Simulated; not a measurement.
# How much do the gradients of Be2BH3O5 depend on the method?

Cell: a Materials Project structure (computed, not necessarily an observed phase), taken as it stands.

Space group Cc (No. 9); a = 7.7457, b = 4.4278, c = 10.8068 Å, β = 92.03°.

```csv
site,Wyckoff,site symmetry,x,y,z
Be1,4a,1,0.6701,0.0011,0.8052
Be3,4a,1,0.3302,0.9996,0.7013
B,4a,1,0.5001,0.5002,0.7510
H7,4a,1,0.5672,0.0006,0.9898
H9,4a,1,0.2665,0.8077,0.5079
H10,4a,1,0.2660,0.1906,0.5077
O13,4a,1,0.6828,0.0042,0.9554
O15,4a,1,0.1542,0.1540,0.7512
O16,4a,1,0.4995,0.1885,0.7507
O17,4a,1,0.3457,0.6543,0.7508
O21,4a,1,0.3220,0.9987,0.5467
```

One atom of each set is listed; the run and its k-mesh use a cell of 22 atoms with edges of 4.46, 4.46, 10.81 Å.

First run. All values are calculated (DFT, PBE, plane waves and PAW, scalar-relativistic, 420 eV cutoff, Γ-centred 6×6×3 k-points, Fermi–Dirac smearing 0.02 eV), not measured.

```csv
site,V_zz (10²¹ V/m²),η
Be1,-0.27,0.10
Be3,-0.044,0.26
B,2.45,0.02
H7,3.69,0.01
H9,2.00,0.12
H10,1.86,0.13
O13,10.64,0.08
O15,6.18,0.72
O16,5.89,0.80
O17,6.12,0.80
O21,-10.37,0.74
```

Second run. The same atoms and settings, except that the gradients are read without the response of the frozen cores to their surroundings (frozen_core: stored), which the first run includes.

Q: What does the second run give?

A: 

| site | V_zz | η | change of V_zz |
| --- | --- | --- | --- |
| Be1 | -0.30 | 0.09 | -0.03 |
| Be3 | -0.050 | 0.17 | -0.01 |
| B | 2.50 | 0.02 | +0.05 |
| H7 | 3.69 | 0.01 | 0.00 |
| H9 | 2.00 | 0.12 | 0.00 |
| H10 | 1.86 | 0.13 | 0.00 |
| O13 | 10.93 | 0.08 | +0.29 |
| O15 | 6.38 | 0.72 | +0.20 |
| O16 | 6.08 | 0.80 | +0.19 |
| O17 | 6.31 | 0.80 | +0.19 |
| O21 | -10.65 | 0.74 | -0.28 |

The largest change of V_zz is on O13, from 10.64 to 10.93. In per cent, |V_zz| changes by +2 on B, 0 on H, +3 on O (all sites that start above 0.5).

The lattice is static: at room temperature water may turn and average the couplings of its hydrogen.

Cost: of two timed runs behind this (inputs of 22 atoms), the shorter took 55 s of wall time and the longer 60 s, on one thread of Arm Neoverse V2. Launch command: `dft run input.yaml --threads 1 --pin off --max-ram 2560MiB --backend cpu --events-out ev --progress --plain --runs-dir out`. The hosts were shared, so the times are rough. The program was a development build.
